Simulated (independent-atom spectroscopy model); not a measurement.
Peak areas are calculated for a homogeneous solid (computed cross sections, dipole angular factors, TPP-2M paths, tabulated binding energies of the elements, no chemical shifts). The TPP-2M gap parameter is set to 0, which shortens the paths if the solid is an insulator. The tabulated P 2p energy lies about 5 eV above that of elemental phosphorus, near the values of phosphates. Listed are full shells bound by more than 14 eV, with kinetic energy above 150 eV and area above 1 % of the strongest (a doublet is listed only if both partners pass the cuts on binding and kinetic energy, and then whole if its stronger partner passes 1 %); Auger lines and the 2s levels of N, O and F are left out, and shallow levels are bands in real solids. Conditions: photon energy 1486.7 eV, 60° between source and analyser; density 5.258 g/cm³.

Question: Which composition gives this spectrum?

```
binding energy (eV)  relative intensity
               14.8                 2.8
               17.0                 1.4
               30.3                 1.5
               89.9                23.0
               92.6                16.0
              135.3                 3.4
              136.2                 1.7
              178.6                17.6
              189.3                 5.2
              192.0                 8.6
              253.5                 7.1
              532.0                40.3
              780.5               100.0
              795.7                68.0
             1063.0                33.4
             1137.0                13.5
             1293.0                 7.1
```

In this model the signal per atom, relative to the largest, is 1.00 for the peak at 780.5, 0.0778 for the peak at 189.3, 0.151 for the peak at 532.0.

A. Ba₃P₄O₁₃
B. Ba₂P₂O₇
C. Ba₄P₂O
D. Ba₃P₂O₈

Answer: D. Assignments: 14.8 Ba 5p3/2, 17.0 Ba 5p1/2, 30.3 Ba 5s, 89.9 Ba 4d5/2, 92.6 Ba 4d3/2, 135.3 P 2p3/2, 136.2 P 2p1/2, 178.6 Ba 4p3/2, 189.3 P 2s, 192.0 Ba 4p1/2, 253.5 Ba 4s, 532.0 O 1s, 780.5 Ba 3d5/2, 795.7 Ba 3d3/2, 1063.0 Ba 3p3/2, 1137.0 Ba 3p1/2, 1293.0 Ba 3s. Intensity over signal per atom gives Ba 100.0/1.00 ≈ 100, P 5.2/0.0778 ≈ 67, O 40.3/0.151 ≈ 270, in the ratio 3 : 2 : 8.
